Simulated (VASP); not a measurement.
# MnSn2 (I4/mcm) in VASP: a series of runs

The runs below take MnSn2 through single point, relaxation of cell and atoms, with PBE, optB88-vdW.

Everything below comes from runs of VASP 6.6.1. Logs are shortened: lines on timing, memory, paths and dates and some standing lists are left out, and cuts for length are marked.

### 1 The crystal as given

Symmetry: I4/mcm, No. 140, tetragonal system. The conventional cell has a = 6.659 Å, b = 6.659 Å, c = 5.447 Å, α = 90.00°, β = 90.00°, γ = 90.00°. Sn (site symmetry m2m) is surrounded by 4 Mn at 2.84 Å and 3 Sn at 3.06 to 3.19 Å. Around Mn (site symmetry 422) lie 2 Mn at 2.72 Å and 8 Sn at 2.84 Å.

### 2 Single point, PBE, collinear spin, ferromagnetic start

INCAR reads:

```
SYSTEM = MnSn2
ALGO = Fast ; EDIFF = 1E-7
ENCUT = 520 ; GGA = PE
ISIF = 2 ; ISMEAR = 0
ISPIN = 2 ; LASPH = .True.
LCHARG = .False. ; LMAXMIX = 4
LORBIT = 11 ; LREAL = .False.
LWAVE = .False. ; MAGMOM = 0 0 0 0 4 4
NELM = 150 ; PREC = Accurate
SIGMA = 0.013000000000000001
```

KPOINTS reads:

```
k-points
0
Gamma
  6 6 6
  0 0 0
```

POSCAR reads:

```
MnSn2
1.0
   -3.3295000000      3.3295000000      2.7235000000
    3.3295000000     -3.3295000000      2.7235000000
    3.3295000000      3.3295000000     -2.7235000000
Sn Mn
4 2
Direct
    0.8377000000      0.6623000000      0.5000000000
    0.3377000000      0.8377000000      0.1754000000
    0.1623000000      0.3377000000      0.5000000000
    0.6623000000      0.1623000000      0.8246000000
    0.7500000000      0.7500000000      0.0000000000
    0.2500000000      0.2500000000      0.0000000000
```

Potentials or basis: VASP PAW PBE potentials, release 64 (Sn_d, Mn_pv).

Launch:

```
$ cat potpaw_PBE.64/Sn_d/POTCAR potpaw_PBE.64/Mn_pv/POTCAR > POTCAR
$ mpirun -np 1 vasp_std > vasp.out
```

OUTCAR:

```text
SYSTEM = MnSn2
   EDIFF = 1E-7
   ENCUT = 520
   GGA = PE
   ISIF = 2
   ISMEAR = 0
   ISPIN = 2
   LASPH = .True.
   LORBIT = 11
   LREAL = .False.
   NELM = 150
   PREC = Accurate

 ion  position               nearest neighbor table
   1  0.838  0.662  0.500-   6 2.84   6 2.84   5 2.84   5 2.84   3 3.06   3 3.19   3 3.19   2 3.48
                             4 3.48   4 3.48   2 3.48   2 3.53   4 3.53   2 3.53   4 3.53
   2  0.338  0.838  0.175-   6 2.84   5 2.84   5 2.84   6 2.84   4 3.06   4 3.19   4 3.19   3 3.48
                             1 3.48   1 3.48   3 3.48   1 3.53   3 3.53   1 3.53   3 3.53
   3  0.162  0.338  0.500-   5 2.84   5 2.84   6 2.84   6 2.84   1 3.06   1 3.19   1 3.19   2 3.48
                             4 3.48   4 3.48   2 3.48   2 3.53   4 3.53   4 3.53   2 3.53
   4  0.662  0.162  0.825-   6 2.84   5 2.84   5 2.84   6 2.84   2 3.06   2 3.19   2 3.19   3 3.48
                             1 3.48   1 3.48   3 3.48   1 3.53   3 3.53   1 3.53   3 3.53
   5  0.750  0.750  0.000-   6 2.72   6 2.72   3 2.84   3 2.84   1 2.84   4 2.84   1 2.84   2 2.84
                             4 2.84   2 2.84
   6  0.250  0.250  0.000-   5 2.72   5 2.72   1 2.84   1 2.84   3 2.84   3 2.84   4 2.84   2 2.84
                             4 2.84   2 2.84

  LATTYP: Found a body centered tetragonal cell.
 ALAT       =     6.6590000000
 C/A-ratio  =     0.8179906893

  Lattice vectors:

 A1 = (  -3.3295000000,   3.3295000000,   2.7235000000)
 A2 = (   3.3295000000,  -3.3295000000,   2.7235000000)
 A3 = (   3.3295000000,   3.3295000000,  -2.7235000000)

Analysis of symmetry for initial positions (statically):
=====================================================================
 Subroutine PRICEL returns:
 Original cell was already a primitive cell.

 Routine SETGRP: Setting up the symmetry group for a
 body centered tetragonal supercell.

 Subroutine GETGRP returns: Found 16 space group operations
 (whereof  8 operations were pure point group operations)
 out of a pool of 16 trial point group operations.

The static configuration has the point symmetry C_4h.
 The point group associated with its full space group is D_4h.

Analysis of symmetry for dynamics (positions and initial velocities):
=====================================================================
 Subroutine PRICEL returns:
 Original cell was already a primitive cell.

 Routine SETGRP: Setting up the symmetry group for a
 body centered tetragonal supercell.

 Subroutine GETGRP returns: Found 16 space group operations
 (whereof  8 operations were pure point group operations)
 out of a pool of 16 trial point group operations.

The dynamic configuration has the point symmetry C_4h.
 The point group associated with its full space group is D_4h.

Analysis of structural, dynamic, and magnetic symmetry:
=====================================================================
 Subroutine PRICEL returns:
 Original cell was already a primitive cell.

 Routine SETGRP: Setting up the symmetry group for a
 body centered tetragonal supercell.

 Subroutine GETGRP returns: Found 16 space group operations
 (whereof  8 operations were pure point group operations)
 out of a pool of 16 trial point group operations.

The overall configuration has the point symmetry C_4h.
 The point group associated with its full space group is D_4h.

 Subroutine INISYM returns: Found 16 space group operations
 (whereof  8 operations are pure point group operations),
 and found     1 'primitive' translations

----------------------------------------------------------------------------------------

                                     Primitive cell

  volume of cell :     120.7662

  direct lattice vectors                    reciprocal lattice vectors
    -3.329500000  3.329500000  2.723500000     0.000000000  0.150172699  0.183587296
     3.329500000 -3.329500000  2.723500000     0.150172699  0.000000000  0.183587296
     3.329500000  3.329500000 -2.723500000     0.150172699  0.150172699  0.000000000

  length of vectors
     5.439539755  5.439539755  5.439539755     0.237183757  0.237183757  0.212376267

  position of ions in fractional coordinates (direct lattice)
     0.837700000  0.662300000  0.500000000
     0.337700000  0.837700000  0.175400000
     0.162300000  0.337700000  0.500000000
     0.662300000  0.162300000  0.824600000
     0.750000000  0.750000000  0.000000000
[... 66 lines left out ...]
   total plane-waves  NPLWV =  64000
   dimension x,y,z NGX =    40 NGY =   40 NGZ =   40
   dimension x,y,z NGXF=    80 NGYF=   80 NGZF=   80
   ions per type =               4   2
   NGX,Y,Z   is equivalent  to a cutoff of  12.23, 12.23, 12.23 a.u.
   NGXF,Y,Z  is equivalent  to a cutoff of  24.45, 24.45, 24.45 a.u.
 SYSTEM =  MnSn2
   PREC   = accura    normal or accurate (medium, high low for compatibility)
   ISTART =      0    job   : 0-new  1-cont  2-samecut
   ICHARG =      2    charge: 1-file 2-atom 10-const
   ISPIN  =      2    spin polarized calculation?
   LNONCOLLINEAR =      F non collinear calculations
   LSORBIT =      F    spin-orbit coupling
   LASPH  =      T    aspherical Exc in radial PAW
   ENCUT  =  520.0 eV  38.22 Ry    6.18 a.u.  10.11 10.11 10.11*2*pi/ulx,y,z
   NELM   =    150;   NELMIN=  2; NELMDL= -5     # of ELM steps
   EDIFF  = 0.1E-06   stopping-criterion for ELM
   LREAL  =      F    real-space projection
   EDIFFG = 0.1E-05   stopping-criterion for IOM
   NSW    =      0    number of steps for IOM
   IBRION =     -1    ionic relax: 0-MD 1-quasi-New 2-CG
   NFREE  =      0    steps in history (QN), initial steepest desc. (CG)
   ISIF   =      2    stress and relaxation
   ISYM   =      2    0-nonsym 1-usesym 2-fastsym
   POTIM  = 0.5000    time-step for ionic-motion
   TEBEG  =    0.0;   TEEND  =   0.0 temperature during run
   PSTRESS=    0.0 pullay stress
   NELECT =      82.0000    total number of electrons
   NUPDOWN=      -1.0000    fix difference up-down
   EMIN   =  10.00;   EMAX   =-10.00  energy-range for DOS
   EFERMI =   0.00;   METHOD = LEGACY
   ISMEAR =     0;   SIGMA  =   0.01  broadening in eV -4-tet -1-fermi 0-gaus
   EFERMI_NEDOS =   21; number of points for ismear=-14 and -15
   IALGO  =     68    algorithm
   IMIX   =      4    mixing-type and parameters
     AMIX     =   0.40;   BMIX     =  1.00
     AMIX_MAG =   1.60;   BMIX_MAG =  1.00
  volume/ion in A,a.u.               =      20.13       135.83
  Fermi-wavevector in a.u.,A,eV,Ry     =   1.438901  2.719129 28.170001  2.070437
  Thomas-Fermi vector in A             =   2.557816
   LORBIT       =     11    0 simple, 1 ext, 2 COOP (PROOUT), +10 PAW based schemes
   GGA     = PE    functional components
   LHFCALC =     F    Hartree Fock is set to
   AEXX    =    0.0000 exact exchange contribution
   IVDW    =     0    specifies the selected vdW correction
   LEPSILON=     F    determine dielectric tensor
   LRPA    =     F    only Hartree local field effects (RPA)
 spin polarized calculation
 RMM-DIIS sequential band-by-band and
 Gauss-broadening in eV      SIGMA  =   0.01
  energy-cutoff  :      520.00
  volume of cell :      120.77
 maximum number of plane-waves:      3306
   NGX = 21   NGY = 21   NGZ = 21

 number of electron      82.0000035 magnetization       4.5546344

 Free energy of the ion-electron system (eV)
  ---------------------------------------------------
  ext. energy  EPLUGINS =         0.00000000
  ---------------------------------------------------
  free energy    TOTEN  =       -33.24605023 eV

  energy without entropy =      -33.24569907  energy(sigma->0) =      -33.24587465

 E-fermi :   9.4220     XC(G=0): -11.4153

 val. band max:        9.4165354903   @ k =   0.1667   0.0000  -0.0000
 cond. band min:       9.4319999021   @ k =  -0.3333  -0.3333   0.3333
 fundamental gap:      0.0154644118
 Fermi energy:         9.4219509102

 spin component 1

 k-point     1 :       0.0000    0.0000    0.0000
  band No.  band energies     occupation
      1     -39.6332      1.00000
      2     -39.6332      1.00000
      3     -39.6180      1.00000
      4     -39.6179      1.00000
      5     -39.4575      1.00000
      6     -39.3063      1.00000
[... 1333 lines left out ...]
     52      14.7207      0.00000
     53      15.3256      0.00000

 [... further k-points ...]

 spin component 2

 k-point     1 :       0.0000    0.0000    0.0000
  band No.  band energies     occupation
      1     -36.9255      1.00000
      2     -36.9255      1.00000
      3     -36.9080      1.00000
      4     -36.9080      1.00000
      5     -36.8751      1.00000
      6     -36.7036      1.00000
[... 1333 lines left out ...]
     52      14.8611      0.00000
     53      15.5673      0.00000

 [... further k-points ...]

------------------------ aborting loop because EDIFF is reached ----------------------------------------

  FORCE on cell =-STRESS in cart. coord.  units (eV):
  Direction    XX          YY          ZZ          XY          YZ          ZX
  --------------------------------------------------------------------------------------
  -------------------------------------------------------------------------------------
  Total       -0.6807346     -0.6807346     -0.7232269      0.0000000     -0.0000000      0.0000000
  in kB       -9.0311486     -9.0311486     -9.5948840      0.0000000     -0.0000000      0.0000000
  external PRESSURE =      -9.2190604 kB  Pullay stress =       0.0000000 kB

 VOLUME and BASIS-vectors are now :
 -----------------------------------------------------------------------------
  energy-cutoff  :      520.00
  volume of cell :      120.77
      direct lattice vectors                 reciprocal lattice vectors
    -3.329500000  3.329500000  2.723500000     0.000000000  0.150172699  0.183587296
     3.329500000 -3.329500000  2.723500000     0.150172699  0.000000000  0.183587296
     3.329500000  3.329500000 -2.723500000     0.150172699  0.150172699  0.000000000

 POSITION                                       TOTAL-FORCE (eV/Angst)
 -----------------------------------------------------------------------------------
      1.08076      2.24874      2.72350         0.123751     -0.123751      0.000000
      2.24874     -1.08076      2.72350        -0.123751     -0.123751      0.000000
      2.24874      1.08076      0.00000        -0.123751      0.123751      0.000000
      1.08076      4.41026      0.00000         0.123751      0.123751     -0.000000
      0.00000      0.00000      4.08525         0.000000      0.000000      0.000000
      0.00000      0.00000      1.36175         0.000000      0.000000      0.000000
 -----------------------------------------------------------------------------------
    total drift:                               -0.000000     -0.000000     -0.000000

  FREE ENERGIE OF THE ION-ELECTRON SYSTEM (eV)
  ---------------------------------------------------
  free  energy   TOTEN  =       -33.2460502332 eV

  energy  without entropy=      -33.2456990731  energy(sigma->0) =      -33.24587465

 total charge

# of ion       s       p       d       tot
------------------------------------------
    1        1.188   1.085  10.007  12.280
    2        1.188   1.085  10.007  12.280
    3        1.188   1.085  10.007  12.280
    4        1.188   1.085  10.007  12.280
    5        0.272   6.222   5.135  11.630
    6        0.272   6.222   5.135  11.630
--------------------------------------------------
tot          5.297  16.784  50.296  72.378

 magnetization (x)

# of ion       s       p       d       tot
------------------------------------------
    1       -0.015  -0.096   0.001  -0.110
    2       -0.015  -0.096   0.001  -0.110
    3       -0.015  -0.096   0.001  -0.110
    4       -0.015  -0.096   0.001  -0.110
    5        0.017   0.008   2.502   2.527
    6        0.017   0.008   2.502   2.527
--------------------------------------------------
tot         -0.028  -0.367   5.008   4.614
```

Run time: 11 min. Hardware: 1 thread of Intel Xeon Platinum 8375C at 2.90GHz (Ice Lake), shared host; peak memory 0.45 GiB.

What came out:

```yaml
Free_energy: -33.2461 eV
Pressure: -0.9 GPa
Largest_force: 0.175 eV/Å
Band_gap_on_the_k_mesh: none (metal or under the smearing width)
Net_moment: 4.55 μB per cell
Site_moments: Sn -0.11; Mn +2.53 μB
Valence_electrons_inside_the_program's_atomic_spheres: Sn 12.28; Mn 11.63
```

Forces on the atoms (eV/Å):
```
Sn   0.124 -0.124  0.000
Sn  -0.124 -0.124  0.000
Sn  -0.124  0.124  0.000
Sn   0.124  0.124  0.000
Mn   0.000  0.000  0.000
Mn   0.000  0.000  0.000
```

(Part 1 of 2 ends here.)
